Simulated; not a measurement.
Runs of the program on As. It takes space group R-3m (No. 166, trigonal). The conventional cell has a = 3.762 Å, b = 3.762 Å, c = 10.542 Å, α = 90.00°, β = 90.00°, γ = 120.00°. As (site symmetry 3m) has 3 As at 2.51 Å as nearest neighbours.

| level | pressure (GPa) | largest force (eV/Å) |
| --- | --- | --- |
| PBEsol | 0.3 | 0.37 |
| PBE | 3.7 | 0.43 |
| LDA | -1.3 | (b) |
| r2SCAN | 1.9 | (a) |

Alike in all rows: task band structure; potentials or basis all-electron LAPW, scalar-relativistic; no spin polarisation; cell as given; k mesh 9 × 9 × 9; cutoff (eV) 291; smearing fermi-dirac 0.05 eV; basis error allowed 0.001 eV/atom.

Problem. Fill in the values left out.

Solution. (a) 0.15; (b) 0.26.

Timing: 4 timed runs behind this (inputs of 2 atoms) took 24 to 30 s of wall time each, on one thread of Arm Neoverse V1 or Intel Xeon Platinum 8375C (Ice Lake). The hosts were shared, and the program was a development build.
